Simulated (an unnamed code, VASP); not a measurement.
MgSe in VASP and in the unnamed code

```
CELL_PARAMETERS angstrom
0.00000 2.72550 2.72550
2.72550 0.00000 2.72550
2.72550 2.72550 0.00000
ATOMIC_POSITIONS crystal
Mg 0.00000 0.00000 0.00000
Se 0.50000 0.50000 0.50000
```

Alike in both runs: task single point; functional PBE; k mesh 8 × 8 × 8; occupations fermi-dirac, width 0.02 eV; no spin polarisation.

|  | VASP | unnamed code |
| --- | --- | --- |
| version | VASP 6.6.1 | unnamed code |
| potentials or method | VASP PAW PBE potentials, release 64 (Mg, Se), cutoff 520 eV | all-electron LAPW, non-relativistic |

The unnamed code gave:

| Item | Value |
| --- | --- |
| gap on the k mesh at the Fermi level (eV) | 1.87 |
| pressure (GPa) | 2.4 |

Problem. What did VASP give for the same quantities?

Solution. gap on the k mesh at the Fermi level (eV): 1.80; pressure (GPa): 1.9.

The unnamed code ran all-electron here, so the differences hold the error of VASP's frozen core and of both bases.

A k mesh can miss the band edges. Expect the measured gap to be larger: semilocal functionals such as PBE lack the derivative discontinuity.
